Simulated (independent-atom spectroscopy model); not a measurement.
Calculated thin-foil intensities (RBEB ionisation, xraylib yields and rates) for an ideal detector. Only a fixed set of main lines is modelled (Kα, Kβ; from Sc Lℓ, Lη, Lα, Lβ1-4,6,15, Lγ1-3; from Gd Mα and Mβ, which are rough), and Siegbahn partners within 80 eV are merged at their weighted mean. Lines under 0.5 % are left out. Conditions: 60 keV beam, spectrum up to 20 keV.

Question: Every element of the compound shows at least one peak. Which elements are present, and in what ratio?

```csv
energy (keV),relative intensity
0.811,3.6
0.831,0.84
0.929,57.4
0.949,14.7
1.022,2.9
2.307,100.0
2.422,86.0
2.464,6.2
2.525,43.6
8.041,40.5
8.905,5.4
9.419,1.9
10.731,3.6
10.839,31.9
12.691,1.5
12.976,6.9
13.024,11.5
13.211,1.6
15.248,2.4
```

In this model the signal per atom, relative to the largest, is 0.667 for the peak at 0.929, 0.581 for the peak at 2.307, 1.00 for the peak at 2.422.

Answer: CuBiS₂. Assignments: 0.811 Cu Lℓ, 0.831 Cu Lη, 0.929 Cu Lα1,2, 0.949 Cu Lβ1, 1.022 Cu Lβ3,4, 2.307 S Kα1,2, 2.422 Bi Mα1,2, 2.464 S Kβ1,3, 2.525 Bi Mβ, 8.041 Cu Kα1,2, 8.905 Cu Kβ1,3, 9.419 Bi Lℓ, 10.731 Bi Lα2, 10.839 Bi Lα1, 12.691 Bi Lβ4, 12.976 Bi Lβ2,15, 13.024 Bi Lβ1, 13.211 Bi Lβ3, 15.248 Bi Lγ1. Intensity over signal per atom gives Cu 57.4/0.667 ≈ 86, S 100.0/0.581 ≈ 170, Bi 86.0/1.00 ≈ 86, in the ratio 1 : 2 : 1.
